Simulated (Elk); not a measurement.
**Where the states of Mn lie**

Space group Im-3m (No. 229). a = 3.081 Å, b = 3.081 Å, c = 3.081 Å, α = 90.00°, β = 90.00°, γ = 90.00°
```json
{"atom": "Mn", "site": "2a", "symmetry": "m-3m", "x": "0.0000", "y": "0.0000", "z": "0.0000"}
```

The runs use the primitive cell with vectors (-1.540, 1.540, 1.540), (1.540, -1.540, 1.540), (1.540, 1.540, -1.540) Å, to which the k mesh refers.

The cell comes from COD entry 9008591, which wasn't checked; take it as a given geometry. It was measured hot, at 1413 K.

Runs of this kind can end on a higher state of the open shell or of the magnetic order, so this needn't be the ground state of the method.

Method: Elk 11.2.3 with local patches, DFT, PBE, all-electron APW+lo, Dirac cores, scalar-relativistic bands.

Sampling and basis: a Γ-centred 15×15×15 k mesh, Fermi–Dirac smearing of 0.0544 eV, R·Kmax = 8 on the mean sphere radius, lmax = 10, spin-polarised from start moments Mn up, ending with a cell moment of 1.36 μB; no run of a second program bears this one out, and levels, gaps and moments can depend on Elk's basis and start.

States per eV and cell, averaged over 0.4 eV, from -7.1 to 5.9 eV, with energies (bin centres) from the Fermi level; empty bins are left out. The partial columns, the largest 3 alone, are parts inside the muffin-tin spheres by angular momentum, or the part between the spheres (interstitial), summed over atoms of an element and both spins.

| E (eV) | spin-up | spin-down | Mn d | interstitial | Mn p |
| --- | --- | --- | --- | --- | --- |
| -7.0 | 0.01 | 0.00 | 0.00 | 0.00 | 0.00 |
| -6.6 | 0.02 | 0.02 | 0.00 | 0.02 | 0.00 |
| -6.2 | 0.04 | 0.03 | 0.00 | 0.04 | 0.00 |
| -5.8 | 0.05 | 0.05 | 0.00 | 0.05 | 0.00 |
| -5.4 | 0.06 | 0.06 | 0.00 | 0.07 | 0.01 |
| -5.0 | 0.08 | 0.07 | 0.01 | 0.08 | 0.01 |
| -4.7 | 0.10 | 0.08 | 0.01 | 0.09 | 0.01 |
| -4.3 | 0.13 | 0.10 | 0.02 | 0.11 | 0.02 |
| -3.9 | 0.18 | 0.12 | 0.06 | 0.14 | 0.03 |
| -3.5 | 0.38 | 0.15 | 0.19 | 0.20 | 0.04 |
| -3.1 | 0.72 | 0.20 | 0.48 | 0.29 | 0.05 |
| -2.7 | 0.80 | 0.34 | 0.67 | 0.32 | 0.05 |
| -2.3 | 0.73 | 0.44 | 0.77 | 0.29 | 0.05 |
| -2.0 | 1.40 | 0.62 | 1.50 | 0.40 | 0.07 |
| -1.6 | 1.52 | 0.55 | 1.59 | 0.37 | 0.08 |
| -1.2 | 1.05 | 1.05 | 1.64 | 0.36 | 0.09 |
| -0.8 | 0.58 | 1.53 | 1.65 | 0.35 | 0.10 |
| -0.4 | 1.52 | 1.39 | 2.47 | 0.33 | 0.09 |
| 0.0 | 2.23 | 0.70 | 2.64 | 0.21 | 0.06 |
| 0.4 | 1.26 | 0.34 | 1.44 | 0.11 | 0.04 |
| 0.7 | 0.75 | 0.65 | 1.27 | 0.09 | 0.02 |
| 1.1 | 0.30 | 1.31 | 1.47 | 0.10 | 0.02 |
| 1.5 | 0.21 | 1.91 | 1.96 | 0.11 | 0.03 |
| 1.9 | 0.19 | 1.72 | 1.75 | 0.10 | 0.03 |
| 2.3 | 0.18 | 0.49 | 0.54 | 0.07 | 0.04 |
| 2.7 | 0.17 | 0.26 | 0.28 | 0.08 | 0.05 |
| 3.1 | 0.15 | 0.22 | 0.23 | 0.08 | 0.05 |
| 3.4 | 0.14 | 0.20 | 0.19 | 0.08 | 0.05 |
| 3.8 | 0.13 | 0.18 | 0.16 | 0.08 | 0.05 |
| 4.2 | 0.12 | 0.16 | 0.13 | 0.08 | 0.05 |
| 4.6 | 0.10 | 0.14 | 0.11 | 0.07 | 0.05 |
| 5.0 | 0.09 | 0.13 | 0.09 | 0.07 | 0.05 |
| 5.4 | 0.07 | 0.11 | 0.07 | 0.06 | 0.04 |
| 5.8 | 0.04 | 0.09 | 0.05 | 0.05 | 0.03 |

Q: Which of the resolved shells contributes most within 0.3 eV of the Fermi level?

A: Mn d, with 90 % of all states there; Mn p follows with 2 %.

Q: Where is the centre of the filled Mn d states between -15 eV and the top of the filled states?

A: -1.28 eV from the Fermi level.

The Elk run behind this took 73 s of wall time on one thread of AMD EPYC 7R13 (Zen 3). Launch command: `OMP_NUM_THREADS=1 elk`. The host was shared with other jobs.
